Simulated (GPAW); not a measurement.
Here is a GPAW 26.7.0 calculation.

File run.py:

```python
from ase import Atoms
from ase.calculators.mixing import SumCalculator
from ase.filters import FrechetCellFilter
from ase.io import write
from ase.optimize import LBFGS
from dftd3.ase import DFTD3
from gpaw import GPAW, PW

atoms = Atoms(['Zr', 'Zr'],
              cell=[[3.232, 0.0, 0.0],
                    [-1.616, 2.798994105, 0.0],
                    [0.0, 0.0, 5.147]],
              scaled_positions=[[0.6666666667, 0.3333333333, 0.75],
                                [0.3333333333, 0.6666666667, 0.25]],
              pbc=True)

calc = GPAW(mode=PW(600),
            xc='RPBE',
            kpts={'size': (9, 9, 5), 'gamma': True},
            occupations={'name': 'fermi-dirac', 'width': 0.05},
            nbands=24,
            convergence={'density': 1e-05, 'forces': 0.0001},
            maxiter=150,
            txt='gpaw.txt')
atoms.calc = SumCalculator([calc, DFTD3(method='rpbe', damping='d3bj')])
opt = LBFGS(FrechetCellFilter(atoms), trajectory='relax.traj', logfile='-')
done = opt.run(fmax=0.01, steps=40)
calc.write('gs.gpw')
write('result.traj', atoms)
print('Converged:', done)
print('Cell:', atoms.cell.cellpar().round(4))
print('Volume:', round(atoms.get_volume(), 4))
print(atoms.get_scaled_positions().round(5))
```

Potentials or basis: the program's PAW data sets (release 1.2.1) made for this functional, pw.

Run with:

```sh
$ OMP_NUM_THREADS=1 python run.py
```

(1) Estimate the band gap on the k mesh.

(2) What does it give for the space group after relaxing (to 0.05 Å)?

(3) Estimate the relaxed volume.

(4) What does it give for the relaxed cell?

Results:

(1) none (metal or under the smearing width).

(2) P6_3/mmc (No. 194).

(3) 17.34 Å³/atom.

(4) a = 2.890 Å, b = 2.890 Å, c = 4.795 Å, α = 90.00°, β = 90.00°, γ = 120.00°.

Caveat: the real-space grid changes only in steps as the cell moves; the volume moved by over 15 % at a fixed basis, so the end points are rough; the volume moved by -26 % from the deposited cell, more than functionals usually miss; pairwise dispersion overbinds metals, which lowers pressure and volume.

Cost: the RPBE+D3(BJ) cell relaxation behind this (2 atoms in its input) took 2.5 min of wall time on one thread of Arm Neoverse V2. The host was shared, so the time is rough.
